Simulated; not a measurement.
Runs of the program on P. Symmetry: Cmce, No. 64, orthorhombic system. The conventional cell has a = 3.295 Å, b = 10.930 Å, c = 4.544 Å, α = 90.00°, β = 90.00°, γ = 90.00°. P (site symmetry m) is surrounded by 3 P at 2.20 to 2.25 Å.

```csv
task,level,potentials or basis,spin,k mesh,cutoff (eV),smearing,search for lower states,basis error allowed,mesh quality,gap on the mesh (eV),pressure (GPa),V0 of scaled cells (Å³/atom),B0 (GPa),largest force (eV/Å)
band structure,LDA,"all-electron LAPW, scalar-relativistic",off,8 × 8 × 6,223,fermi-dirac 0.05 eV,-,0.002 eV/atom,not flagged,0.02,-2.0,-,-,0.20
projected density of states,PBE+D4,"all-electron LAPW, scalar-relativistic","collinear, antiferromagnetic start",8 × 8 × 6,247,fermi-dirac 0.15 eV,off,0.001 eV/atom,not flagged,-,-0.7,-,-,0.35
equation of state,r2SCAN,"all-electron LAPW, scalar-relativistic",off,8 × 8 × 6,-,fermi-dirac 0.05 eV,-,0.002 eV/atom,not flagged,-,-,20.63,(c),-
single point,PBE,"all-electron LAPW, scalar-relativistic",off,8 × 8 × 6,247,fermi-dirac 0.05 eV,-,0.001 eV/atom,not flagged,0.10,(d),-,-,0.33
single point,PBEsol,"all-electron LAPW, scalar-relativistic",off,5 × 5 × 4,222,fermi-dirac 0.03 eV,-,0.002 eV/atom,not flagged,(a),-0.5,-,-,0.29
band structure,PBEsol,"all-electron LAPW, non-relativistic",off,8 × 8 × 6,222,fermi-dirac 0.05 eV,-,0.002 eV/atom,not flagged,0.02,-0.7,-,-,0.26
single point,PBE,"all-electron LAPW, scalar-relativistic",off,5 × 5 × 4,207,fermi-dirac 0.02 eV,-,0.003 eV/atom,not flagged,0.44,2.1,-,-,0.33
equation of state,PBE,"all-electron LAPW, scalar-relativistic",off,8 × 8 × 6,-,fermi-dirac 0.05 eV,-,0.001 eV/atom,not flagged,-,-,21.03,69,-
density of states,LDA,all-electron PAW datasets made for the crystal,off,8 × 8 × 6,240,methfessel-paxton 0.01 eV,-,-,not flagged,0.02,-2.1,-,-,0.20
band structure,PBEsol,"all-electron LAPW, scalar-relativistic",off,8 × 8 × 6,222,fermi-dirac 0.05 eV,-,0.002 eV/atom,not flagged,0.01,(b),-,-,0.29
band structure,r2SCAN,"all-electron LAPW, scalar-relativistic",off,8 × 8 × 6,221,fermi-dirac 0.05 eV,-,0.002 eV/atom,not flagged,0.24,0.7,-,-,0.09
single point,PBE,"all-electron LAPW, scalar-relativistic",off,4 × 4 × 3,221,fermi-dirac 0.02 eV,-,0.002 eV/atom,coarse,0.10,2.3,-,-,0.31
```

Alike in all rows: cell as given.

Task: Fill in the values left out.

Result: (a) 0.37; (b) -0.6; (c) 77; (d) 2.0.

Caveats: some runs use coarse meshes; an odd mesh through Γ misses points on the zone boundary, where band edges often lie (some runs); the cell was scaled at fixed shape and fractional positions, which overstates the stiffness of a crystal with free parameters, most of all of layers and chains (some runs); pairwise dispersion overbinds metals, which lowers pressure and volume (some runs); the program warned that the printed levels may be off, so bands, gaps and densities of states are rough (some runs).

Not every run made on this cell is shown here.

Run times: 12 timed runs behind this (inputs of 4 atoms) needed 3 s to 2.6 min of wall time each (median 22 s), on 2 threads of various AMD EPYC, Arm Neoverse and Intel Xeon processors. For example: PBE single point (3 runs), 3 to 14 s each; PBEsol single point, 6.4 s; r2SCAN band structure, 22 s; PBEsol band structure (2 runs), 24 to 48 s each; r2SCAN equation of state, 37 s; PBE equation of state, 98 s. Launch command of the longest: `dft run input.yaml --threads 2 --pin off --max-ram 6144MiB --backend cpu --events-out ev --progress --plain --runs-dir out`. Each time covers all that its run computed. The hosts were shared, and the program was a development build.
